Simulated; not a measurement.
**Polymorphs of InAs**

These are results of DFT r2SCAN, scalar-relativistic, plane waves, PAW, not measurements. Settings: cutoff 500 eV, Γ-centred meshes no coarser than 0.19 Å⁻¹ for metals and 0.3 Å⁻¹ for insulators (2π included), Gaussian smearing.

Temperature and zero-point effects are left out. The comparison covers the computed candidates alone. The k mesh leaves about 4 meV/atom of noise in metals. No run is spin-polarised.

```
#     started from       space group  atoms  V (Å³/atom)  ΔE (meV/atom)  gap on mesh (eV)
1    database cell   F-43m (No. 216)      2         28.5              0              0.08
2    database cell  P6_3mc (No. 186)      4         28.5              7              0.14
3    database cell   Fm-3m (No. 225)      2         23.0            242              0.00
4  NaTl (B32) type   Fd-3m (No. 227)      4         22.5            694              0.00
```

The lowest structure: Space group F-43m (No. 216), cubic, a = 6.108 Å. In has 4 As at 2.65 Å; As has 4 In at 2.65 Å. Its energy against the elements is -0.378 eV/atom. Energies over the elements count from the lowest elemental structures computed at the same level, with no empirical corrections.

Space group F-43m (No. 216). a = 6.108 Å, b = 6.108 Å, c = 6.108 Å, α = 90.00°, β = 90.00°, γ = 90.00°
```json
{"atom": "In", "site": "4a", "symmetry": "-43m", "x": "0.0000", "y": "0.0000", "z": "0.0000"}
{"atom": "As", "site": "4c", "symmetry": "-43m", "x": "0.2500", "y": "0.2500", "z": "0.2500"}
```

The second: Space group P6_3mc (No. 186), hexagonal, a = 4.310 Å, c = 7.085 Å. In is coordinated by 4 As at 2.64–2.65 Å; As has 4 In at 2.64–2.65 Å.

Which structure would take over first under pressure, if all were incompressible?

Number 3, Fm-3m (No. 225), has the least ΔE/ΔV: 242 meV/atom over 28.49 − 22.96 Å³/atom, about 7 GPa. This crude estimate ignores compression.

Time and hardware: 12 of the runs behind this took 8.9 s to 11 min of wall time each (median 96 s), on one thread of various AMD EPYC, Arm Neoverse and Intel Xeon processors (where recorded). Launch command of the longest: `dft run input.yaml --threads 1 --pin off --max-ram 2560MiB --backend cpu --events-out ev --progress --plain --runs-dir out`. Some hosts were shared, so the times are rough. The program was a development build.
